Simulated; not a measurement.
The system is NaFeO2.

```
Fe Na O
1.0
     1.50900    0.87122    5.33705
    -1.50900    0.87122    5.33705
     0.00000   -1.74245    5.33705
Fe Na O
1 1 2
Direct
  0.50000 0.50000 0.50000
  0.00000 0.00000 0.00000
  0.23486 0.23486 0.23486
  0.76514 0.76514 0.76514
```

The cell is a database's computed one.

Base run:

| Quantity | Value |
| --- | --- |
| Program | unnamed code |
| Functional | PBE |
| Potentials or basis | built-in PAW |
| Cutoff | 420 eV (not typed: the program's choice for these potentials) |
| k mesh | 7 × 7 × 7 |
| Occupations | fermi-dirac, width 0.05 eV |
| Spin | collinear spin, ferromagnetic start |
| Starting moments | [3.0, 0.0, 0.0, 0.0] μB |
| Hubbard terms | Fe d U = 4 eV |

Its results: band gap on the k mesh 1.41 eV, indirect (least direct gap 1.58 eV); pressure 7.1 GPa; net moment 5.00 μB per cell; site moments Fe +3.95; Na +0.01; O +0.32 μB; largest force 0.202 eV/Å.

The run is repeated on the same cell with these changes: hubbard terms from Fe d U = 4 eV to Fe d U = 2 eV. What comes out?

Band gap on the k mesh 0.66 eV, indirect (least direct gap 0.83 eV); pressure 6.5 GPa; net moment 5.00 μB per cell; site moments Fe +3.89; Na +0.01; O +0.35 μB; largest force 0.204 eV/Å.

Caveats: the magnetic or orbital state may not be the lowest; odd divisions of the mesh miss points on the zone boundary, where band edges often lie, so the gap on the mesh can be too wide; a cell with one magnetic atom can't hold antiferromagnetic order, which such compounds often take; the density of states is complete only up to the lowest level of the last band computed.

A k mesh can miss the band edges.

Of two timed runs behind this (inputs of 4 atoms), the shorter took 3.8 s of wall time and the longer 4.1 s, on 2 threads of AMD EPYC 9R45 (Zen 5). Launch command: `dft run input.yaml --threads 2 --pin off --max-ram 5632MiB --backend cpu --events-out ev --progress --plain --runs-dir out`. The hosts were shared with other jobs. The program was a development build.
